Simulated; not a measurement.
# KCrO$_{2}$: energy against the spiral's wave vector — the program, plane waves and PAW

Space group R-3m (No. 166), 4 atoms in the cell of the first input below: a = 6.135 Å, b = 6.135 Å, c = 6.135 Å, α = 28.95°, β = 28.95°, γ = 28.95°.

The structure is a measured one, not always of the ambient phase, with its volume kept and shape and atoms relaxed (pressure 6.3 GPa with this functional, without spin–orbit coupling). Functional: PBE+U (Cr 4.7 eV).

Each state is solved self-consistently from atoms in the crystal's own cell, by the generalised Bloch theorem and without spin–orbit coupling. One of the inputs (q = (0.500, 0.500, 0.500)); the others differ in the wave vector alone:

```yaml
crystal:
  lattice:
    - [1.5337413794, 0.8855059982, 5.874050662]
    - [-1.5337413794, 0.8855059982, 5.874050662]
    - [0.0, -1.7710119965, 5.874050662]
  atoms:
    - { symbol: K, position: [0.0, 0.0, 0.0] }
    - { symbol: Cr, position: [0.5, 0.5, 0.5], spin: 2.82, spin_axis: [1.0, 0.0, 0.0] }
    - { symbol: O, position: [0.2245557941, 0.2245557941, 0.2245557941] }
    - { symbol: O, position: [0.7754442059, 0.7754442059, 0.7754442059] }
basis:
  ecutwfc: 420
  ecutrho_ratio: 4
kpoints:
  mp_grid: { grid: [10, 10, 10] }
hamiltonian:
  xc: pbe
  hubbard: { sites: [{ species: Cr, l: d, u_eff: 4.7 }] }
scf:
  occupations: { method: gaussian, width: 0.05 }
  lower_state_search: "off"
output:
  forces: true
  stress: false
  eigenvalues: true
  populations: true
  hubbard: { sites: [{ species: Cr, l: d }] }
magnetization:
  noncollinear: true
  spin_orbit: false
  spin_spiral: { q: [0.5, 0.5, 0.5] }
```

```bash
dft run input.yaml --threads 4 --pin off --max-ram 9216MiB --backend cpu --events-out ev --progress --plain --runs-dir out
```

Time: 91 s on 4 threads of AMD EPYC 9R45 96-Core Processor (Zen 5), on a shared host, peak memory 5.4 GiB.

**Question.** Rank these by energy, lowest first (extrapolated to zero smearing, counted from the spiral at q = 0, meV per cell).
A. q = (0.409, 0.091, 0.250)
B. q = (0.250, -0.091, 0.091)
C. q = (0.125, 0.125, 0.125)
D. q = (0.375, 0.375, 0.375)
E. q = (0.500, 0.500, 0.500)
F. q = (0.250, 0.250, 0.250)
G. q = (0.818, 0.182, 0.500)
H. q = (0.000, 0.000, 0.000)

**Answer.** E (-0.11), D (-0.10), F (-0.06), C (-0.02), H (0.00), A (5.88), B (6.69), G (12.49).

| order | meV per cell | largest spin moment, Gaussian weights (μB) | gap on the mesh (eV) |
| --- | --- | --- | --- |
| q = (0.000, 0.000, 0.000) | 0.00 | 2.73 | 3.20 |
| q = (0.500, 0.500, 0.500) | -0.11 | 2.73 | 3.38 |
| q = (0.818, 0.182, 0.500) | 12.49 | 2.67 | 3.64 |
| q = (0.250, 0.250, 0.250) | -0.06 | 2.73 | 3.25 |
| q = (0.409, 0.091, 0.250) | 5.88 | 2.70 | 3.39 |
| q = (0.250, -0.091, 0.091) | 6.69 | 2.69 | 3.39 |
| q = (0.125, 0.125, 0.125) | -0.02 | 2.73 | 3.22 |
| q = (0.375, 0.375, 0.375) | -0.10 | 2.73 | 3.31 |

The spin moment changes by 2 % over these states. Differences under about 1 meV may lie within the mesh error, so those places of the ranking aren't settled.

Caveats: each run may end in a state that is not the lowest; only the orders listed are compared, and the order found in nature may be another, or none.

The spirals separate two energy scales. Turning the spins from one CrO₂ layer to the next, with each layer kept ferromagnetic, costs almost nothing, whereas turning them within a layer costs several meV. The highest state, q = (0.818, 0.182, 0.500), lies close to the three-sublattice spiral expected of an antiferromagnetic triangular lattice, so the calculation favours ferromagnetic layers.

This disagrees with experiment, where KCrO₂ has predominantly antiferromagnetic in-plane exchange. For Cr³⁺, with its half-filled t₂g shell, direct t₂g–t₂g overlap across shared octahedral edges favours antiparallel spins, while Cr–O–Cr superexchange near a right angle involving the empty e_g orbitals favours parallel ones. The two nearly cancel at the long Cr–Cr distance imposed by the large K⁺ ion. The Hubbard term probably tips the balance by suppressing the direct kinetic exchange too strongly.

The weak interlayer coupling fits the long exchange paths through the K layers, but the results establish neither its sign nor a preferred stacking of the moments.
